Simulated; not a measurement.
B2H6 on a (100) slab of Si (Fd-3m (No. 227)), 6 planes, outer planes Si (top) and Si (bottom), its top face paired into buckled dimers, its bottom face closed with Cl, 1 a cell of 58.8 Å², relaxed and still whole (its atoms last):

```xyz
36
Lattice="7.6672 0.0000 0.0000 0.0000 7.6672 0.0000 0.0000 0.0000 28.8706" Properties=species:S:1:pos:R:3 pbc="T T T"
Si    3.1168    1.9168    9.9270
Si    3.1168    5.7504    9.9270
Si    0.7168    1.9168    9.9270
Si    0.7168    5.7504    9.9270
Si    3.8336    3.8336   11.2824
Si    3.8336    0.0000   11.2824
Si    0.0000    3.8336   11.2824
Si    0.0000    0.0000   11.2824
Si    5.7493    3.8244   12.5250
Si    5.7489    0.0056   12.5182
Si    1.9200    3.8297   12.7414
Si    1.9192    0.0034   12.7406
Si    5.8432    5.7509   13.8163
Si    5.8116    1.9125   13.8589
Si    1.8942    5.7512   14.1169
Si    1.8854    1.9154   14.1398
Si   -0.0903    5.7650   15.3936
Si   -0.1058    1.9033   15.4167
Si    3.9493    5.7557   15.2786
Si    3.9161    1.9127   15.3639
Si    7.1953   -0.0096   16.7799
Si    7.1778    3.8446   16.7321
Si    4.9563   -0.0108   16.1741
Si    4.9607    3.8448   16.1282
Cl    3.8590    1.9160    8.0011
Cl    3.8552    5.7497    8.0008
Cl   -0.0168    1.9167    7.9974
Cl   -0.0193    5.7487    7.9999
B     4.4774    6.8284   19.0972
B     4.3807    5.0930   19.2321
H     5.2764    5.8777   18.6520
H     3.6419    6.0496   19.7714
H     5.0747    7.5184   19.8643
H     3.8578    7.3425   18.1870
H     4.9300    4.5014   20.1115
H     3.7263    4.5124   18.4075
```

Theory: DFT PBE+D3(BJ), scalar-relativistic, plane waves, PAW. Plane waves to 420 eV, a k mesh through Γ of 2×2×1 on the computed 36-atom cell and Gaussian smearing (0.05 eV); no spin polarisation. A dipole correction removes the field between periodic images along c.

It binds with 0.36 eV a molecule against the clean slab and the free molecule (no zero-point or thermal terms); its shortest contact is H–Si 2.31 Å. Take first-order desorption with no barrier to adsorption, no reaction on the face and an assumed prefactor of 10^13 s⁻¹.

Task: How long does a molecule stay at 300 K?

Result: τ = ν⁻¹·exp(E/k_BT) with k_BT = 0.0259 eV: E/k_BT = 13.9, so τ ≈ 1×10^-7 s. At about one hit a site a second (10⁻⁶ mbar) the coverage is near τ × 1 s⁻¹, so a layer needs roughly 9×10^0 mbar.

Task: Where does its peak lie in a desorption experiment heated at 1 K/s?

Result: The peak obeys E/(k_B·T_p²) = (ν/β)·exp(−E/k_BT_p). Solving gives T_p ≈ 133 K (E/k_BT_p = 31.4). An error of 0.1 eV in E moves it by about 37 K, and larger molecules have larger prefactors, which lowers it.

Task: Is this physisorption or chemisorption?

Result: The tightest contact, B–Si 3.08 Å, is 1.58 times the sum of covalent radii, and deformation and lateral interaction add up to +0.03 eV; about 0.02 e cross the plane between them. This is physisorption.

An atom lies near a switch of its D3 coefficient C6 between reference coordination numbers, so the dispersion energy changes steeply there and can make or shift the minimum.

Wall time of the runs, where recorded: PBE+D3(BJ) cell relaxation (2 atoms), 4.2 s on 2 threads; PBE+D3(BJ) single point (3 runs, 8 to 36 atoms), 3.1 to 20 s each on 4 threads; PBE+D3(BJ) relaxation (4 runs, 8 to 36 atoms), 15 s to 6.2 min each on 4 threads. They ran on various AMD EPYC, Arm Neoverse and Intel Xeon processors. Launch command of the longest: `dft run input.yaml --threads 4 --pin off --max-ram 10240MiB --backend cpu --events-out ev --progress --plain --runs-dir out`. This isn't a like-for-like benchmark. The hosts were shared with other jobs. The program was a development build.
